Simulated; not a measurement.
**Band structure of HfTc**

```
CELL_PARAMETERS angstrom
3.27000 0.00000 0.00000
0.00000 3.27000 0.00000
0.00000 0.00000 3.27000
ATOMIC_POSITIONS crystal
Hf 0.00000 0.00000 0.00000
Tc 0.50000 0.50000 0.50000
```

Atoms are numbered in the order listed.

The conventional cell has a = 3.270 Å, b = 3.270 Å, c = 3.270 Å, α = 90.00°, β = 90.00°, γ = 90.00°. Around Hf (atom 1) lie 8 Tc at 2.83 Å. Tc (atom 2) has 8 Hf at 2.83 Å as nearest neighbours.

The cell comes from COD entry 1523439, which wasn't checked; take it as a given geometry.

Spin polarisation is left out, and whether a magnetic state lies lower isn't shown here.

Spin–orbit coupling is left out, though it moves levels of the heavy atoms by tenths of an eV or more.

Level of theory: DFT, PBEsol, all-electron LAPW, scalar-relativistic.

Numerical set-up: a Γ-centred 13×13×13 k mesh, Fermi–Dirac smearing of 0.05 eV, basis error target 0.5 meV/atom, no spin polarisation.

Points in fractions of the reciprocal vectors of this cell: Γ (0, 0, 0), X (0, 0.5, 0), M (0.5, 0.5, 0), R (0.5, 0.5, 0.5). The path joins them by straight lines in the order Γ–X–M–Γ–R–X–R–M; legs that retrace an earlier one aren't tabulated. Energies are in eV from the Fermi level.

(1) Metal or insulator at this level of theory?

(2) Tabulate bands 32 to 39, counted from the lowest band of the run, along the path.

## Answers

(1) No gap opens: metallic or semimetallic.

(2) 
```json
{"k (1/Å)": "0.00", "point": "Γ", "band 32": "-6.91", "band 33": "-3.83", "band 34": "-3.83", "band 35": "-0.20", "band 36": "-0.20", "band 37": "-0.20", "band 38": "3.34", "band 39": "3.34"}
{"k (1/Å)": "0.14", "point": "", "band 32": "-6.80", "band 33": "-3.78", "band 34": "-3.75", "band 35": "-0.22", "band 36": "-0.22", "band 37": "-0.17", "band 38": "3.19", "band 39": "3.38"}
{"k (1/Å)": "0.27", "point": "", "band 32": "-6.48", "band 33": "-3.61", "band 34": "-3.51", "band 35": "-0.25", "band 36": "-0.25", "band 37": "-0.06", "band 38": "2.79", "band 39": "3.50"}
{"k (1/Å)": "0.41", "point": "", "band 32": "-5.97", "band 33": "-3.34", "band 34": "-3.17", "band 35": "-0.29", "band 36": "-0.29", "band 37": "0.10", "band 38": "2.20", "band 39": "3.61"}
{"k (1/Å)": "0.55", "point": "", "band 32": "-5.30", "band 33": "-2.98", "band 34": "-2.83", "band 35": "-0.32", "band 36": "-0.32", "band 37": "0.30", "band 38": "1.51", "band 39": "3.46"}
{"k (1/Å)": "0.69", "point": "", "band 32": "-4.55", "band 33": "-2.61", "band 34": "-2.56", "band 35": "-0.33", "band 36": "-0.33", "band 37": "0.50", "band 38": "0.81", "band 39": "2.85"}
{"k (1/Å)": "0.82", "point": "", "band 32": "-3.80", "band 33": "-2.67", "band 34": "-2.14", "band 35": "-0.32", "band 36": "-0.32", "band 37": "0.22", "band 38": "0.65", "band 39": "2.46"}
{"k (1/Å)": "0.96", "point": "X", "band 32": "-3.30", "band 33": "-2.91", "band 34": "-1.94", "band 35": "-0.31", "band 36": "-0.31", "band 37": "-0.05", "band 38": "0.71", "band 39": "2.32"}
{"k (1/Å)": "1.10", "point": "", "band 32": "-3.30", "band 33": "-2.90", "band 34": "-1.93", "band 35": "-0.61", "band 36": "-0.42", "band 37": "0.37", "band 38": "0.44", "band 39": "2.21"}
{"k (1/Å)": "1.24", "point": "", "band 32": "-3.36", "band 33": "-2.97", "band 34": "-1.77", "band 35": "-0.69", "band 36": "-0.68", "band 37": "-0.23", "band 38": "1.16", "band 39": "2.09"}
{"k (1/Å)": "1.37", "point": "", "band 32": "-3.53", "band 33": "-3.18", "band 34": "-1.35", "band 35": "-1.04", "band 36": "-0.80", "band 37": "-0.36", "band 38": "1.93", "band 39": "2.03"}
{"k (1/Å)": "1.51", "point": "", "band 32": "-3.76", "band 33": "-3.45", "band 34": "-1.38", "band 35": "-1.27", "band 36": "-0.69", "band 37": "0.28", "band 38": "2.03", "band 39": "2.70"}
{"k (1/Å)": "1.65", "point": "", "band 32": "-3.98", "band 33": "-3.70", "band 34": "-1.66", "band 35": "-1.62", "band 36": "0.13", "band 37": "1.06", "band 38": "2.06", "band 39": "3.30"}
{"k (1/Å)": "1.78", "point": "", "band 32": "-4.12", "band 33": "-3.87", "band 34": "-1.84", "band 35": "-1.83", "band 36": "1.02", "band 37": "1.75", "band 38": "2.08", "band 39": "2.77"}
{"k (1/Å)": "1.92", "point": "M", "band 32": "-4.18", "band 33": "-3.92", "band 34": "-1.90", "band 35": "-1.90", "band 36": "1.73", "band 37": "2.05", "band 38": "2.05", "band 39": "2.22"}
{"k (1/Å)": "2.12", "point": "", "band 32": "-4.10", "band 33": "-3.80", "band 34": "-1.83", "band 35": "-1.71", "band 36": "0.74", "band 37": "1.21", "band 38": "2.45", "band 39": "2.80"}
{"k (1/Å)": "2.31", "point": "", "band 32": "-4.07", "band 33": "-3.40", "band 34": "-1.62", "band 35": "-1.16", "band 36": "-0.44", "band 37": "0.10", "band 38": "2.21", "band 39": "3.23"}
{"k (1/Å)": "2.50", "point": "", "band 32": "-4.42", "band 33": "-3.01", "band 34": "-1.54", "band 35": "-1.30", "band 36": "-0.58", "band 37": "-0.39", "band 38": "2.01", "band 39": "2.86"}
{"k (1/Å)": "2.70", "point": "", "band 32": "-5.21", "band 33": "-3.04", "band 34": "-2.49", "band 35": "-0.92", "band 36": "-0.59", "band 37": "0.25", "band 38": "2.52", "band 39": "2.77"}
{"k (1/Å)": "2.89", "point": "", "band 32": "-6.08", "band 33": "-3.39", "band 34": "-3.22", "band 35": "-0.56", "band 36": "-0.37", "band 37": "0.23", "band 38": "2.83", "band 39": "3.34"}
{"k (1/Å)": "3.09", "point": "", "band 32": "-6.69", "band 33": "-3.71", "band 34": "-3.68", "band 35": "-0.30", "band 36": "-0.24", "band 37": "-0.07", "band 38": "3.16", "band 39": "3.33"}
{"k (1/Å)": "3.28", "point": "Γ", "band 32": "-6.91", "band 33": "-3.83", "band 34": "-3.83", "band 35": "-0.20", "band 36": "-0.20", "band 37": "-0.20", "band 38": "3.34", "band 39": "3.34"}
{"k (1/Å)": "3.52", "point": "", "band 32": "-6.59", "band 33": "-3.62", "band 34": "-3.62", "band 35": "-0.32", "band 36": "-0.32", "band 37": "0.02", "band 38": "3.22", "band 39": "3.22"}
{"k (1/Å)": "3.76", "point": "", "band 32": "-5.69", "band 33": "-3.05", "band 34": "-3.05", "band 35": "-0.68", "band 36": "-0.68", "band 37": "0.20", "band 38": "3.10", "band 39": "3.10"}
{"k (1/Å)": "3.99", "point": "", "band 32": "-4.44", "band 33": "-2.27", "band 34": "-2.27", "band 35": "-1.18", "band 36": "-1.18", "band 37": "-0.92", "band 38": "3.23", "band 39": "3.23"}
{"k (1/Å)": "4.23", "point": "", "band 32": "-3.10", "band 33": "-1.98", "band 34": "-1.61", "band 35": "-1.61", "band 36": "-1.52", "band 37": "-1.52", "band 38": "3.07", "band 39": "3.07"}
{"k (1/Å)": "4.47", "point": "", "band 32": "-2.58", "band 33": "-1.81", "band 34": "-1.81", "band 35": "-1.59", "band 36": "-1.02", "band 37": "-1.02", "band 38": "2.49", "band 39": "2.49"}
{"k (1/Å)": "4.71", "point": "", "band 32": "-2.17", "band 33": "-1.80", "band 34": "-1.80", "band 35": "-0.87", "band 36": "-0.83", "band 37": "-0.83", "band 38": "2.01", "band 39": "2.01"}
{"k (1/Å)": "4.94", "point": "R", "band 32": "-1.74", "band 33": "-1.74", "band 34": "-1.74", "band 35": "-0.81", "band 36": "-0.81", "band 37": "-0.81", "band 38": "1.82", "band 39": "1.82"}
{"k (1/Å)": "5.14", "point": "", "band 32": "-2.04", "band 33": "-1.87", "band 34": "-1.75", "band 35": "-0.96", "band 36": "-0.88", "band 37": "-0.58", "band 38": "1.87", "band 39": "2.00"}
{"k (1/Å)": "5.33", "point": "", "band 32": "-2.51", "band 33": "-2.15", "band 34": "-1.76", "band 35": "-1.28", "band 36": "-1.02", "band 37": "-0.30", "band 38": "2.00", "band 39": "2.36"}
{"k (1/Å)": "5.53", "point": "", "band 32": "-2.90", "band 33": "-2.44", "band 34": "-1.73", "band 35": "-1.58", "band 36": "-1.09", "band 37": "-0.21", "band 38": "2.14", "band 39": "2.65"}
{"k (1/Å)": "5.72", "point": "", "band 32": "-3.13", "band 33": "-2.65", "band 34": "-1.80", "band 35": "-1.59", "band 36": "-0.99", "band 37": "-0.27", "band 38": "2.28", "band 39": "2.72"}
{"k (1/Å)": "5.91", "point": "", "band 32": "-3.25", "band 33": "-2.78", "band 34": "-1.90", "band 35": "-1.32", "band 36": "-0.58", "band 37": "-0.34", "band 38": "1.73", "band 39": "2.39"}
{"k (1/Å)": "6.11", "point": "", "band 32": "-3.29", "band 33": "-2.88", "band 34": "-1.94", "band 35": "-0.86", "band 36": "-0.34", "band 37": "0.14", "band 38": "0.69", "band 39": "2.40"}
{"k (1/Å)": "6.30", "point": "X", "band 32": "-3.30", "band 33": "-2.91", "band 34": "-1.94", "band 35": "-0.31", "band 36": "-0.31", "band 37": "-0.05", "band 38": "0.71", "band 39": "2.32"}
{"k (1/Å)": "7.66", "point": "R", "band 32": "-1.74", "band 33": "-1.74", "band 34": "-1.74", "band 35": "-0.81", "band 36": "-0.81", "band 37": "-0.81", "band 38": "1.82", "band 39": "1.82"}
{"k (1/Å)": "7.80", "point": "", "band 32": "-1.88", "band 33": "-1.80", "band 34": "-1.80", "band 35": "-1.07", "band 36": "-0.65", "band 37": "-0.65", "band 38": "1.82", "band 39": "1.93"}
{"k (1/Å)": "7.94", "point": "", "band 32": "-2.25", "band 33": "-1.88", "band 34": "-1.88", "band 35": "-1.68", "band 36": "-0.27", "band 37": "-0.27", "band 38": "1.80", "band 39": "2.12"}
{"k (1/Å)": "8.07", "point": "", "band 32": "-2.76", "band 33": "-2.38", "band 34": "-1.94", "band 35": "-1.94", "band 36": "0.24", "band 37": "0.24", "band 38": "1.79", "band 39": "2.23"}
{"k (1/Å)": "8.21", "point": "", "band 32": "-3.30", "band 33": "-3.01", "band 34": "-1.95", "band 35": "-1.95", "band 36": "0.82", "band 37": "0.82", "band 38": "1.77", "band 39": "2.26"}
{"k (1/Å)": "8.35", "point": "", "band 32": "-3.76", "band 33": "-3.51", "band 34": "-1.93", "band 35": "-1.93", "band 36": "1.40", "band 37": "1.40", "band 38": "1.75", "band 39": "2.25"}
{"k (1/Å)": "8.49", "point": "", "band 32": "-4.07", "band 33": "-3.82", "band 34": "-1.91", "band 35": "-1.91", "band 36": "1.74", "band 37": "1.86", "band 38": "1.86", "band 39": "2.23"}
{"k (1/Å)": "8.62", "point": "M", "band 32": "-4.18", "band 33": "-3.92", "band 34": "-1.90", "band 35": "-1.90", "band 36": "1.73", "band 37": "2.05", "band 38": "2.05", "band 39": "2.22"}
```

Time and hardware: the run behind this (2 atoms in its input) took 68 s of wall time on one thread of Arm Neoverse V2, with a peak memory of 0.56 GiB. Command: `dft run input.yaml --threads 1 --pin off --max-ram 3072MiB --backend cpu --events-out ev --progress --plain --runs-dir out`. The host was shared, so the time is rough. The program was a development build.
